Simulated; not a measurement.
**SnS₂: a jump of O**

Theory: DFT PBE, scalar-relativistic, plane waves, PAW. Settings: 420 eV cutoff, 2×2×2 k-mesh, Gaussian smearing of 0.02 eV, no spin polarisation.

In a supercell of 12 host sites, interstitial O hops to an equivalent place, moving 2.39 Å between the relaxed ends. Climbing-image nudged elastic band at fixed cell with images 0 (start) to 6 (end), the path measured over all atoms, converged to 0.05 eV/Å; the order of the saddle wasn't checked, and the small cell leaves errors of about a tenth of an eV.

Start:

```
CELL_PARAMETERS angstrom
0.00000 0.00000 6.82768
-3.70312 -6.41400 0.00000
7.40625 0.00000 0.00000
ATOMIC_POSITIONS crystal
Sn 0.99204 0.50969 0.00488
Sn 0.00305 0.50001 0.50004
Sn 0.99210 0.99511 0.00493
Sn 0.99205 0.99510 0.49025
S 0.20214 0.16662 0.83332
S 0.21647 0.16479 0.33245
S 0.21647 0.66757 0.83524
S 0.21643 0.66759 0.33239
S 0.78429 0.33496 0.17003
S 0.78426 0.33497 0.66504
S 0.77144 0.83333 0.16668
S 0.78430 0.83000 0.66507
O 0.42235 0.16663 0.83328
```

Atom 13 jumps to (-1.851, 1.069, 3.944) Å.

**Question.** Give the energy along the band and the structure at its top.

**Answer.**
```csv
image,path (Å),E − E(0) (eV),O x (Å),O y (Å),O z (Å),force on O (eV/Å)
0,0.00,0.000,-1.852,-1.069,2.884,0.00
1,0.47,0.064,-1.851,-0.618,2.910,0.29
2,0.94,0.425,-1.851,-0.238,3.053,1.57
3,1.42,1.798,-1.851,0.000,3.414,0.00
4,1.89,0.424,-1.851,0.238,3.775,1.57
5,2.36,0.064,-1.851,0.618,3.918,0.29
6,2.83,0.000,-1.851,1.069,3.944,0.00
```

Barrier 1.80 eV. Image 3:
```
CELL_PARAMETERS angstrom
0.00000 0.00000 6.82768
-3.70312 -6.41400 0.00000
7.40625 0.00000 0.00000
ATOMIC_POSITIONS crystal
Sn 0.00613 0.50466 0.00236
Sn 0.99388 0.49530 0.49768
Sn 0.99999 0.00001 0.99963
Sn 0.99999 0.00001 0.50045
S 0.24384 0.13943 0.81975
S 0.21368 0.16777 0.33392
S 0.21478 0.66378 0.82811
S 0.21478 0.66378 0.33574
S 0.78520 0.33624 0.16435
S 0.78520 0.33624 0.67195
S 0.78633 0.83219 0.16613
S 0.75618 0.86056 0.68031
O 0.50002 0.00002 0.75004
```

Time and hardware: a run of the PBE path search behind this (13 atoms in its input) took 1.7 min of wall time on 4 threads of AMD EPYC 7R13 (Zen 3), with a peak memory of 1.5 GiB. Launch command: `dft run input.yaml --threads 4 --pin off --max-ram 8192MiB --backend cpu --events-out ev --progress --plain --runs-dir out`. The machine was shared with other jobs. The program was a development build.
